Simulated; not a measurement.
Sensitivity of the gradients in BaH2 with Na replacing Ba to the input

Cell: a supercell of BaH2 (space group Pnma) built from an entry of the Crystallography Open Database (COD), with all atoms left at the host's positions.

Space group Cm (No. 8); a = 13.5840, b = 8.3360, c = 10.3865 Å, β = 130.84°.

```csv
site,Wyckoff,site symmetry,x,y,z
Na,2a,m,0.0505,0.5000,0.1114
Ba2,2a,m,0.5505,0.5000,0.1114
Ba3,4b,1,0.8108,0.2500,0.6114
Ba5,2a,m,0.4392,0.0000,0.3886
Ba6,2a,m,0.4392,0.5000,0.3886
Ba7,4b,1,0.6995,0.2500,0.8886
H9,2a,m,0.0165,0.0000,0.8260
H10,2a,m,0.0165,0.5000,0.8260
H11,4b,1,0.5595,0.2500,0.3260
H13,2a,m,0.6905,0.0000,0.6740
H14,2a,m,0.6905,0.5000,0.6740
H15,4b,1,0.2335,0.2500,0.1740
H17,2a,m,0.8453,0.5000,0.0865
H18,2a,m,0.3453,0.5000,0.0865
H19,4b,1,0.4913,0.2500,0.5865
H21,2a,m,0.2588,0.5000,0.4135
H22,2a,m,0.7588,0.5000,0.4135
H23,4b,1,0.9048,0.2500,0.9135
```

One atom of each set is listed; the run and its k-mesh use a cell of 24 atoms with edges of 8.89, 10.39, 7.97 Å.

Reference run. Computed with an electronic-structure code: DFT, PBE, plane waves and PAW, scalar-relativistic, collinear spin, 420 eV cutoff, Γ-centred 3×3×3 k-points, Fermi–Dirac smearing 0.01 eV. Start moments as typed (μB): 1 on each Na, none on the rest.

Problem. The input is changed as follows: `hamiltonian.xc`: pbe → revpbe. What happens to V_zz (10²¹ V/m²) and η?

Solution. 

```
site  V_zz reference  η reference  V_zz changed  η changed
  Na           -0.39         0.10         -0.40       0.10
 Ba2           -6.02         0.57         -5.95       0.59
 Ba3           -7.42         0.34         -7.41       0.34
 Ba5           -6.66         0.18         -6.66       0.17
 Ba6           -6.09         0.35         -6.05       0.33
 Ba7           -7.14         0.27         -7.07       0.26
  H9           0.021         0.48         0.020       0.53
 H11          -0.056         0.48        -0.056       0.45
 H15          -0.054         0.47        -0.054       0.44
 H17            0.16         0.73          0.16       0.72
 H21          -0.043         0.84        -0.042       0.89
 H23           -0.13         0.97         -0.13       0.98
```

The largest change of V_zz is on Ba7, from -7.14 to -7.07. In per cent, |V_zz| changes by -1 to 0 on Ba (all sites that start above 2). The table leaves out 6 of the 18 sites, with |V_zz| up to 0.11; their tensors move by 0.01 at most along any direction. The statements above cover all sites. SCF iterations: 19 and 19.

On the reference run: The defect repeats with the cell of 24 atoms, so it feels its images: sites between two images don't show the values beside a lone defect, and zeros or small values of η there can come from the images' arrangement. Ba and H carry a gradient in the pure host already, so the values there aren't the defect's effect alone. The defect cell has no gap above 0.1 eV on its mesh, so the values can hang on the smearing and the k-mesh. Without spin–orbit coupling (the program notes it for Ba) the gradients can shift by some per cent, and by up to a factor of two, as the program warns. The run lost most of its start moments on Na; a state with other moments may lie lower. The neighbours have not yet relaxed around the defect (largest force 0.38 eV/Å), so a real crystal will differ.

Timing: of two timed runs behind this (inputs of 24 atoms), the shorter took 96 s of wall time and the longer 1.9 min, on one thread of Intel Xeon Platinum 8488C (Sapphire Rapids). Launch command: `dft run input.yaml --threads 1 --pin off --max-ram 3072MiB --backend cpu --events-out ev --progress --plain --runs-dir out`. The machines were shared with other jobs. The program was a development build.
